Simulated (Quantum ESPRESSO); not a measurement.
## LaAg under changes of volume

One of the cells (26.579 Å³/atom); the others are scaled copies at fixed shape and fractional positions:

```
La Ag
1.0
     3.76000    0.00000    0.00000
     0.00000    3.76000    0.00000
     0.00000    0.00000    3.76000
La Ag
1 1
Direct
  0.50000 0.50000 0.50000
  0.00000 0.00000 0.00000
```

* Program: Quantum ESPRESSO 7.5
* Functional: PBEsol
* Potentials or basis: GBRV 1.5 PBEsol
* Cutoff: 762 eV
* Density cutoff: 6095 eV
* k mesh: 7 × 7 × 7
* Occupations: fermi-dirac, width 0.05 eV
* Spin: no spin polarisation

| volume (Å³/atom) | energy over the lowest point (meV/atom) | pressure (GPa) |
| --- | --- | --- |
| 24.984 | 15.76 | 3.5 |
| 25.516 | ? | ? |
| 26.047 | 0.87 | 0.7 |
| 26.579 | 0.00 | -0.5 |
| 27.110 | 2.93 | -1.6 |
| 27.642 | 9.25 | -2.5 |
| 28.173 | 18.60 | -3.4 |

Task: What does the run at 25.516 Å³/atom give?

Result: Energy over the lowest point 5.95 meV/atom; pressure 2.1 GPa.

Worked out: A Birch-Murnaghan fit of order 3 (a polynomial in V^(-2/3)) to the other rows has its minimum at 26.43 Å³/atom with B0 = V·E''(V) = 58 GPa and B' = 4.5. It gives 5.95 meV/atom at 25.516 Å³/atom, against the run's 5.95, and -dE/dV = 2.2 GPa, against 2.1.

Energies are extrapolated to zero smearing.

Run times: 7 timed runs behind this (PBEsol single point; inputs of 2 atoms) needed 27 to 34 s of wall time each (median 32 s), on 2 MPI ranks of Arm Neoverse V2. Launch command: `OMP_NUM_THREADS=1 mpirun -n 2 pw.x -nk 2 -in pw.in > pw.out`. The hosts were shared with other jobs, which can slow a run.
